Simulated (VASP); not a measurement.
# Ga: 2 changes to a working input (phonons at the zone centre)

Ga, Cmce (no. 64), 4 atoms in the cell. LDA, zone-centre phonons; PAW potentials Ga_d (LDA set).

This input works:

INCAR:
```
PREC = Accurate
ENCUT = 370
EDIFF = 1E-7
ISMEAR = 1
SIGMA = 0.2
LREAL = False
LASPH = True
ALGO = Normal
NELM = 120
LWAVE = False
LCHARG = False
GGA = CA
IBRION = 6
NFREE = 2
POTIM = 0.015
NSW = 1
ISIF = 2
KPAR = 4
```

KPOINTS:
```
Automatic mesh
0
Gamma
  8 8 6
  0 0 0
```

POSCAR:
```
Ga
1.0
    2.2104880123     -3.7504763152      0.0000000000
    2.2104880123      3.7504763152      0.0000000000
    0.0000000000      0.0000000000      4.4425120054
Ga
4
Direct
    0.3440171995      0.6559828005      0.4155475649
    0.1559828005      0.8440171995      0.9155475649
    0.6559828005      0.3440171995      0.5844524351
    0.8440171995      0.1559828005      0.0844524351
```

Commands:
```
cat potpaw_LDA.64/Ga_d/POTCAR > POTCAR
mpirun -np 4 vasp_std > vasp.out
```

Change A:

```
- EDIFF = 1e-07
- POTIM = 0.015
+ EDIFF = 0.01
+ POTIM = 0.002
```

Change B:

```
- ENCUT = 370
+ ENCUT = 160
```

How does each of the changed runs end?

## Answer

- A: The run ends normally, but its results are wrong: optical modes off by up to 399.6 cm⁻¹. Forces noisier than the displacement.
- B: The run ends normally, but its results are wrong: optical modes off by up to 129.7 cm⁻¹. Cutoff far too low.

The working inputs serve as the yardstick here. Their own meshes and cutoffs needn't be converged.

Time and hardware: 4 timed runs behind this needed 30 s to 83 min of wall time each, on 4 MPI ranks of Intel Xeon 6975P-C (Granite Rapids). Of these: LDA relaxation, 83 min. The hosts were shared, so the times are rough.
